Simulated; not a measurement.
Debugging a projected density of states of CdO, space group Fm-3m (unnamed code's Python interface).

`pdos_cdo.py`
```python
import dft
import matplotlib.pyplot as plt
import numpy as np


def main() -> None:
    system = (
        dft.Lattice.of([0.0, 2.3495, 2.3495], [2.3495, 0.0, 2.3495], [2.3495, 2.3495, 0.0])
        .atom('Cd', [0.0, 0.0, 0.0])
        .atom('O', [0.5, 0.5, 0.5])
    )

    calculation = (
        system.calculation()
        .occupations('Fixed')
        .kpoints(7)
        .functional(dft.Functional.LDA)
        .scf(extra_bands=10)
        .density_of_states(projected=True, method='smearing', broadening_width=0.15, energy_step=0.1)
    )
    def show(event):
        row = event['data']
        if event['event'] == 'scf_iter' and row.get('harris_foulkes_ev') is not None:
            print(f'  iteration {row["iter"]:3d}  Harris-Foulkes {row["harris_foulkes_ev"]:.5f} eV  residual {row["dr2_ev"]:.2e}')


    out = calculation.session().plan().execute(on_event=show)
    r = out.report

    dos = out.density_of_states()
    energy = np.asarray(dos.energies_ev) - dos.fermi_ev
    curves = {}
    for site in out.projected_density_of_states().sites:
        for shell in site.shells:
            weight = sum(np.sum(curve.g_bin_mean_per_ev, axis=0) for curve in shell.curves)
            name = f'{site.species} {shell.label}'
            curves[name] = curves.get(name, 0) + weight

    window = (energy > -10) & (energy < 4)
    fig, ax = plt.subplots(figsize=(5.5, 3.5))
    for name, g in curves.items():
        if g[window].max() > 0.05:
            ax.plot(energy[window], g[window], label=name, lw=1)
            print(f'{name:8s} peak {g[window].max():7.3f} states/eV at {energy[window][g[window].argmax()]:6.2f} eV')
    ax.set(xlabel='E - E_F (eV)', ylabel='states/eV')
    ax.legend(fontsize=7)
    fig.tight_layout()
    fig.savefig('pdos.png', dpi=100)


if __name__ == '__main__':
    main()
```

Output of `python pdos_cdo.py`:
```text
DeckWarning: basis.ecutwfc = 420 eV, auto-derived from the records' recommended cutoffs: set by Cd (normal level)
  iteration   1  Harris-Foulkes -8672.73762 eV  residual 8.25e-02
RunWarning: iter 1: σ=0 fill of 13 bands saw a band overlap (occupied 12.4990 eV > unoccupied 11.8495 eV) — on an unconverged iterate often a transient of an unconverged empty band; one that stands [...]
  iteration   2  Harris-Foulkes -8672.72355 eV  residual 3.41e-02
  iteration   3  Harris-Foulkes -8672.71484 eV  residual 7.34e-04
  iteration   4  Harris-Foulkes -8672.71464 eV  residual 6.60e-05
  iteration   5  Harris-Foulkes -8672.71463 eV  residual 2.67e-07
  iteration   6  Harris-Foulkes -8672.71463 eV  residual 3.12e-09
RunWarning: the bands overlap at the fill by count (13 filled at each k-point of a channel): the highest filled level, 12.229805 eV at k-index 3, stands 0.4558 eV over the lowest empty one, 11.774015 [...]
Cd 5S    peak   0.682 states/eV at  -3.53 eV
Cd 4D    peak   8.990 states/eV at  -6.03 eV
O 2S     peak   0.086 states/eV at  -3.23 eV
O 2P     peak   2.168 states/eV at  -1.83 eV
```
(Warnings from the package without file and line, shortened.)

No error stopped it. What is wrong with the input all the same?

The fault: fixed occupations, though the bands overlap at this level of theory. The correction:

`pdos_cdo.py`
```python
import dft
import matplotlib.pyplot as plt
import numpy as np


def main() -> None:
    system = (
        dft.Lattice.of([0.0, 2.3495, 2.3495], [2.3495, 0.0, 2.3495], [2.3495, 2.3495, 0.0])
        .atom('Cd', [0.0, 0.0, 0.0])
        .atom('O', [0.5, 0.5, 0.5])
    )

    calculation = (
        system.calculation()
        .occupations('fermi_dirac', width=0.1)
        .kpoints(7)
        .functional(dft.Functional.LDA)
        .scf(extra_bands=10)
        .density_of_states(projected=True, method='smearing', broadening_width=0.15, energy_step=0.1)
    )
    def show(event):
        row = event['data']
        if event['event'] == 'scf_iter' and row.get('harris_foulkes_ev') is not None:
            print(f'  iteration {row["iter"]:3d}  Harris-Foulkes {row["harris_foulkes_ev"]:.5f} eV  residual {row["dr2_ev"]:.2e}')


    out = calculation.session().plan().execute(on_event=show)
    r = out.report

    dos = out.density_of_states()
    energy = np.asarray(dos.energies_ev) - dos.fermi_ev
    curves = {}
    for site in out.projected_density_of_states().sites:
        for shell in site.shells:
            weight = sum(np.sum(curve.g_bin_mean_per_ev, axis=0) for curve in shell.curves)
            name = f'{site.species} {shell.label}'
            curves[name] = curves.get(name, 0) + weight

    window = (energy > -10) & (energy < 4)
    fig, ax = plt.subplots(figsize=(5.5, 3.5))
    for name, g in curves.items():
        if g[window].max() > 0.05:
            ax.plot(energy[window], g[window], label=name, lw=1)
            print(f'{name:8s} peak {g[window].max():7.3f} states/eV at {energy[window][g[window].argmax()]:6.2f} eV')
    ax.set(xlabel='E - E_F (eV)', ylabel='states/eV')
    ax.legend(fontsize=7)
    fig.tight_layout()
    fig.savefig('pdos.png', dpi=100)


if __name__ == '__main__':
    main()
```

With that change:

`python pdos_cdo.py` gives:
```text
DeckWarning: basis.ecutwfc = 420 eV, auto-derived from the records' recommended cutoffs: set by Cd (normal level)
  iteration   1  Harris-Foulkes -8672.74419 eV  residual 8.67e-02
  iteration   2  Harris-Foulkes -8672.72341 eV  residual 1.36e-02
  iteration   3  Harris-Foulkes -8672.72021 eV  residual 5.26e-04
  iteration   4  Harris-Foulkes -8672.72003 eV  residual 1.26e-05
  iteration   5  Harris-Foulkes -8672.72006 eV  residual 5.54e-08
  iteration   6  Harris-Foulkes -8672.72006 eV  residual 7.85e-10
Cd 5S    peak   0.680 states/eV at  -3.90 eV
Cd 4D    peak   8.990 states/eV at  -6.40 eV
O 2S     peak   0.086 states/eV at  -3.60 eV
O 2P     peak   2.165 states/eV at  -2.20 eV
```
(Warnings from the package without file and line.)

Caveats:
- Absolute energies stand on the zero of these potentials, so only differences at equal settings mean something. A total without «per atom» is that of the cell as typed.
- For a metal this k-point mesh is coarse: on a finer one energies can move by several to tens of meV an atom and pressures by half a GPa or more, differences at one mesh by less.
- Peaks are the largest values inside the energy window taken; deeper bands lie outside it.
- The starting cell is as deposited in a crystallographic database; the results hold for this polymorph, which needn't be the stable one.
- Curves are summed over the cell's atoms. Only shells that the potentials hold have channels, so projections don't add up to the total, least of all where a shell is missing (p of most metals); heights and places of peaks move with the mesh.
- The density of states is complete only as far up as bands were computed.
- It ran for 2.4 s on 1 thread of Intel(R) Xeon(R) Platinum 8488C (Sapphire Rapids), with other jobs on the host, peak memory 0.39 GiB.

(Lines on the test bed's own set-up are left out of the output.)
